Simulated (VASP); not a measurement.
# TaS2 (P-3m1) in VASP: notebook, part 3 of 3

VASP 6.6.1. The steps go on from the part before.

## Step 6: Single point, PBEsol+U, collinear spin, ferromagnetic start

INCAR reads:

```
PREC = Accurate
ENCUT = 520
EDIFF = 1E-7
ISMEAR = 0
SIGMA = 0.05
LREAL = F
LASPH = T
NELM = 60
ALGO = Normal
ISIF = 2
LWAVE = F
LCHARG = F
ISPIN = 2
MAGMOM = 0.5 0 0
LORBIT = 11
NUPDOWN = 2
LMAXMIX = 4
LDAU = T
LDAUTYPE = 2
LDAUL = 2 -1
LDAUU = 8 0
LDAUJ = 0 0
LDAUPRINT = 1
GGA = PS
NBANDS = 22
```

KPOINTS reads:

```
Automatic mesh
0
Gamma
  7 7 3
```

POSCAR reads:

```
TaS2
1.0
    3.3500014000      0.0000000000      0.0000000000
   -1.6750007000      2.9011863100      0.0000000000
    0.0000000000      0.0000000000      5.8599987400
Ta S
1 2
Direct
    0.0000000000      0.0000000000      0.0000000000
    0.3333333333      0.6666666667      0.2500000000
    0.6666666667      0.3333333333      0.7500000000
```

Potentials or basis: VASP PAW PBE potentials, release 64 (Ta_pv, S).

On the command line:

```
> cat potpaw_PBE.64/Ta_pv/POTCAR potpaw_PBE.64/S/POTCAR > POTCAR
> mpirun -np 1 vasp_std > vasp.out
```

OUTCAR:

```text
PREC = Accurate
   ENCUT = 520
   EDIFF = 1E-7
   ISMEAR = 0
   LREAL = F
   LASPH = T
   NELM = 60
   ISIF = 2
   ISPIN = 2
   LORBIT = 11
   NUPDOWN = 2
   GGA = PS

 ion  position               nearest neighbor table
   1  0.000  0.000  0.000-   2 2.43   3 2.43   3 2.43   2 2.43   3 2.43   2 2.43
   2  0.333  0.667  0.250-   1 2.43   1 2.43   1 2.43
   3  0.667  0.333  0.750-   1 2.43   1 2.43   1 2.43

  LATTYP: Found a hexagonal cell.
 ALAT       =     3.3500014000
 C/A-ratio  =     1.7492526242

  Lattice vectors:

 A1 = (   3.3500014000,   0.0000000000,   0.0000000000)
 A2 = (  -1.6750007000,   2.9011863100,   0.0000000000)
 A3 = (   0.0000000000,   0.0000000000,   5.8599987400)

Analysis of symmetry for initial positions (statically):
=====================================================================
 Subroutine PRICEL returns:
 Original cell was already a primitive cell.

 Routine SETGRP: Setting up the symmetry group for a
 hexagonal supercell.

 Subroutine GETGRP returns: Found 12 space group operations
 (whereof 12 operations were pure point group operations)
 out of a pool of 24 trial point group operations.

The static configuration has the point symmetry D_3d.

Analysis of symmetry for dynamics (positions and initial velocities):
=====================================================================
 Subroutine PRICEL returns:
 Original cell was already a primitive cell.

 Routine SETGRP: Setting up the symmetry group for a
 hexagonal supercell.

 Subroutine GETGRP returns: Found 12 space group operations
 (whereof 12 operations were pure point group operations)
 out of a pool of 24 trial point group operations.

The dynamic configuration has the point symmetry D_3d.

Analysis of structural, dynamic, and magnetic symmetry:
=====================================================================
 Subroutine PRICEL returns:
 Original cell was already a primitive cell.

[... 197 lines left out ...]
  ---------------------------------------------------
  free energy    TOTEN  =       -16.31343485 eV

  energy without entropy =      -16.30974579  energy(sigma->0) =      -16.31159032

 E-fermi :   3.8144     XC(G=0): -10.6947

 val. band max:        6.8951091035   @ k =   0.0000   0.0000   0.3333
 cond. band min:       3.8316748814   @ k =   0.2857  -0.0000   0.0000
 fundamental gap:     -3.0634342222
 Fermi energy:         7.1016832434

 spin component 1

 k-point     1 :       0.0000    0.0000    0.0000
  band No.  band energies     occupation
      1     -30.5523      1.00000
      2     -30.4360      1.00000
      3     -30.4360      1.00000
      4      -9.7360      1.00000
      5      -7.5512      1.00000
      6      -1.5322      1.00000
[... 489 lines left out ...]
     21      15.9296      0.00000
     22      16.8883      0.00000
 Fermi energy:         3.8143824239

 spin component 2

 k-point     1 :       0.0000    0.0000    0.0000
  band No.  band energies     occupation
      1     -29.9237      1.00000
      2     -29.8300      1.00000
      3     -29.8300      1.00000
      4      -9.3466      1.00000
      5      -7.2297      1.00000
      6      -0.9162      1.00000
[... 489 lines left out ...]
     21      16.7711      0.00000
     22      17.3256      0.00000

------------------------ aborting loop because EDIFF is reached ----------------------------------------

  FORCE on cell =-STRESS in cart. coord.  units (eV):
  Direction    XX          YY          ZZ          XY          YZ          ZX
  --------------------------------------------------------------------------------------
  -------------------------------------------------------------------------------------
  Total        6.5463097      6.5463097      6.5080503      0.0000000      0.0000000      0.0000000
  in kB      184.1573255    184.1573248    183.0810332      0.0000000      0.0000000      0.0000000
  external PRESSURE =     183.7985612 kB  Pullay stress =       0.0000000 kB

 VOLUME and BASIS-vectors are now :
 -----------------------------------------------------------------------------
  energy-cutoff  :      520.00
  volume of cell :       56.95
      direct lattice vectors                 reciprocal lattice vectors
     3.350001400  0.000000000  0.000000000     0.298507338  0.172343292  0.000000000
    -1.675000700  2.901186310  0.000000000     0.000000000  0.344686584  0.000000000
     0.000000000  0.000000000  5.859998740     0.000000000  0.000000000  0.170648501

 POSITION                                       TOTAL-FORCE (eV/Angst)
 -----------------------------------------------------------------------------------
      0.00000      0.00000      0.00000         0.000000      0.000000      0.000000
     -0.00000      1.93412      1.46500        -0.000000     -0.000000      2.281191
      1.67500      0.96706      4.39500         0.000000      0.000000     -2.281191
 -----------------------------------------------------------------------------------
    total drift:                               -0.000000     -0.000000     -0.000000

  FREE ENERGIE OF THE ION-ELECTRON SYSTEM (eV)
  ---------------------------------------------------
  free  energy   TOTEN  =       -16.3134348533 eV

  energy  without entropy=      -16.3097457894  energy(sigma->0) =      -16.31159032

 total charge

# of ion       s       p       d       tot
------------------------------------------
    1        0.336   6.248   2.170   8.754
    2        1.348   2.408   0.000   3.757
    3        1.348   2.408   0.000   3.757
--------------------------------------------------
tot          3.033  11.064   2.170  16.267

 magnetization (x)

# of ion       s       p       d       tot
------------------------------------------
    1        0.017   0.022   0.945   0.984
    2        0.006   0.170   0.000   0.177
    3        0.006   0.170   0.000   0.177
--------------------------------------------------
tot          0.030   0.363   0.945   1.337
```

OSZICAR:

```text
N       E                     dE             d eps       ncg     rms          rms(c)
DAV:   1     0.161476016882E+03    0.16148E+03   -0.11064E+04  1760   0.945E+02
DAV:   2    -0.982580989390E+01   -0.17130E+03   -0.16581E+03  2118   0.261E+02
DAV:   3    -0.172785841664E+02   -0.74528E+01   -0.73555E+01  2324   0.508E+01
[... 15 lines left out ...]
DAV:  19    -0.163134346160E+02   -0.85830E-06   -0.13785E-05  2174   0.789E-03    0.295E-03
DAV:  20    -0.163134346213E+02   -0.52628E-08   -0.12417E-05  2258   0.771E-03    0.118E-03
DAV:  21    -0.163134348264E+02   -0.20511E-06   -0.41304E-06  2098   0.440E-03    0.775E-04
DAV:  22    -0.163134348513E+02   -0.24939E-07   -0.10866E-06  1742   0.242E-03    0.374E-04
DAV:  23    -0.163134348533E+02   -0.19629E-08   -0.93921E-09  1162   0.439E-04
   1 F= -.16313435E+02 E0= -.16311590E+02  d E =-.368906E-02  mag=     2.0000
```

What came out:

```yaml
Free_energy: -16.3134 eV
Pressure: 18.4 GPa
Largest_force: 2.281 eV/Å
Net_moment: 2.00 μB per cell
Site_moments: Ta +0.98; S +0.18 μB
Valence_electrons_inside_the_program's_atomic_spheres: Ta 8.75; S 3.76
```

Forces on the atoms (eV/Å):
```
Ta   0.000  0.000  0.000
S    0.000  0.000  2.281
S    0.000  0.000 -2.281
```

Eigenvalues of the final occupation matrices:
```
    site  spin  trace               eigenvalues
site 1 d     1   1.58  0.23 0.23 0.28 0.42 0.42
site 1 d     2   0.63  0.06 0.06 0.06 0.22 0.22
```

Caveat: the moment is held away from its start; the PAW data sets were made with another functional, which shifts forces and pressure a little; this functional lacks dispersion, which binds the layers, so the pressure and a relaxed spacing across them are unreliable; the total moment is fixed, so each spin has its own Fermi level. The run has no spin-orbit coupling, so splittings on Ta are missing.

## Step 7: Overview

| spin | fixed moment (μB) | gap on the mesh (eV) | pressure (GPa) | moment (μB) | largest force (eV/Å) |
| --- | --- | --- | --- | --- | --- |
| collinear, ferromagnetic start | - | none | 14.2 | 0.19 | 1.81 |
| collinear, random start | - | none | 14.2 | 0.19 | 1.81 |
| collinear, ferromagnetic start | 2 | - | 18.4 | 2.00 | 2.28 |

Alike in all rows: task single point; level PBEsol+U; potentials or basis VASP PAW PBE potentials, release 64 (Ta_pv, S); Ta d U = 8 eV; cell as given; k mesh 7 × 7 × 3; cutoff (eV) 520; smearing gaussian 0.05 eV.

Caveats: the PAW data sets were made with another functional, which shifts forces and pressure a little; this functional lacks dispersion, which binds the layers, so the pressure and a relaxed spacing across them are unreliable; the moment is held away from its start (some runs); the total moment is fixed, so each spin has its own Fermi level (some runs).

Absolute energies hang on the potentials; compare differences alone.
